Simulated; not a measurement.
CuCl2:

```
Cu Cl
1.0
    -2.25486    2.25486    6.85990
     2.25486   -2.25486    6.85990
     2.25486    2.25486   -6.85990
Cu Cl
1 2
Direct
  0.00000 0.00000 0.00000
  0.00000 0.50000 0.50000
  0.50000 0.00000 0.50000
```

Measurements of this composition are mostly on another form, of space group No. 12.

Base run:

```yaml
Program: an electronic-structure code
Functional: LDA
Potentials_or_basis: built-in PAW
Cutoff: 420 eV
Density_cutoff: 1680 eV
k_mesh: 8 × 8 × 8
Occupations: fermi-dirac, width 0.05 eV
Spin: no spin polarisation
```

Its results: band gap on the k mesh none (metal or under the smearing width); pressure -1.9 GPa.

After a change of settings the same cell gave: band gap on the k mesh none (metal or under the smearing width); pressure 1.5 GPa. Which change was it?
A. functional from LDA to BLYP
B. functional from LDA to r2SCAN; cutoff from 420 eV to 500 eV; density cutoff from 1680 eV to 2000 eV
C. occupations from fermi-dirac, width 0.05 eV to gaussian, width 0.1 eV
D. functional from LDA to PBEsol

A.

BLYP binds less tightly than LDA, so the same cell stands under more pressure.

Caveats: an odd number of electrons without spin polarisation forces a metal; a magnetic or distorted state may lie lower; the run has no spin polarisation; semilocal functionals often make such compounds metallic where correlation or magnetic order opens a gap, which also shifts bond lengths; the PAW data sets come from PBE, with cores solved anew for the run's functional, which leaves a small shift of forces and pressure; the potentials were made for another functional, which shifts forces and pressure (some runs).

Not every run made on this cell is shown here.

Run times: 8 timed runs behind this (inputs of 3 atoms) needed 6.6 s to 3.4 min of wall time each (median 13 s), on 2 threads of various AMD EPYC, Arm Neoverse and Intel Xeon processors, plus one NVIDIA H100 GPU for 2 of the runs. For example: LDA single point, 6.6 s on 2 threads; BLYP band structure, 10 s on 2 threads; PBEsol band structure, 12 s on 2 threads; LDA band structure, 12 s on 2 threads; r2SCAN band structure, 13 s on 2 threads. This isn't a like-for-like benchmark. The hosts were shared, and the program was a development build.
